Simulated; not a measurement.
# Random displacements in InGaAs₂

These are results of DFT r2SCAN, scalar-relativistic, plane waves, PAW, not measurements. Cutoff 500 eV, Γ-centred 8×8×6 k-points, Gaussian smearing of 0.03 eV. No spin polarisation. Energies are free energies at this smearing, counted from the undisturbed cell; pressure is positive in compression.

The starting cell (as given, not relaxed at this level, and it needn't be the usual structure):

```
In Ga As
1.0
     4.22500    0.00000    0.00000
     0.00000    4.22500    0.00000
     0.00000    0.00000    5.96215
In Ga As
1 1 2
Direct
  0.00000 0.00000 0.50000
  0.50000 0.50000 0.00000
  0.50000 0.00000 0.76848
  0.00000 0.50000 0.23153
```

The atoms are displaced (Å, in the unstrained cell):

| atom | ux | uy | uz |
| --- | --- | --- | --- |
| In1 | -0.021 | 0.038 | 0.215 |
| Ga2 | -0.078 | 0.047 | -0.318 |
| As3 | -0.052 | 0.120 | -0.087 |
| As4 | 0.151 | -0.205 | 0.190 |

The cell is not strained.

(1) What are the energy change, the stress and the forces?

Results:

(1) ΔE = 350.6 meV/atom; stress (xx, yy, zz, yz, xz, xy; compression positive) (3.49, 1.27, 0.20, -0.98, 1.22, 0.29) GPa.
| atom | Fx (eV/Å) | Fy | Fz |
| --- | --- | --- | --- |
| In1 | -0.37 | -1.63 | -2.12 |
| Ga2 | 0.28 | 0.45 | 3.09 |
| As3 | 0.54 | -0.94 | 0.91 |
| As4 | -0.45 | 2.12 | -1.88 |

Cost: 1 run of about 2.9 core-minutes, on Arm Neoverse V1 (shared hosts).